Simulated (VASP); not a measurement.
NiH, 2 atoms in the cell. It takes space group Fm-3m (No. 225, cubic). Conventional cell: a = 3.677 Å, b = 3.677 Å, c = 3.677 Å, α = 90.00°, β = 90.00°, γ = 90.00°. Ni (site symmetry m-3m) is surrounded by 6 H at 1.84 Å. H (site symmetry m-3m) has 6 Ni at 1.84 Å as nearest neighbours. The cell comes from a database or a generator and needn't be the stable form of this composition.

- Program: VASP 6.6.1
- Task: single point
- Functional: PBEsol
- Potentials or basis: VASP PAW PBE potentials, release 64 (Ni, H)
- Cutoff: 520 eV
- k mesh: 8 × 8 × 8
- Occupations: gaussian, width 0.1 eV
- Spin: collinear spin, typed start
- Starting moments: [2.0, 0.0] μB
- Dipole correction: no
- Further INCAR settings: ALGO = Normal; EDIFF = 1e-07; NBANDS = 16

Potentials or basis: VASP PAW PBE potentials, release 64 (Ni, H).

Command:

```bash
$ cat potpaw_PBE.64/Ni/POTCAR potpaw_PBE.64/H/POTCAR > POTCAR
$ mpirun -np 1 vasp_std > vasp.out
```

Hardware: 1 thread of Intel(R) Xeon(R) 6975P-C (Granite Rapids) (shared host).

Task: Estimate the wall time of this run.

Result: Wall time 7 s on 1 thread of Intel(R) Xeon(R) 6975P-C (Granite Rapids) (shared host), peak memory 0.13 GiB. Counts: scf iterations 14, k points 29.
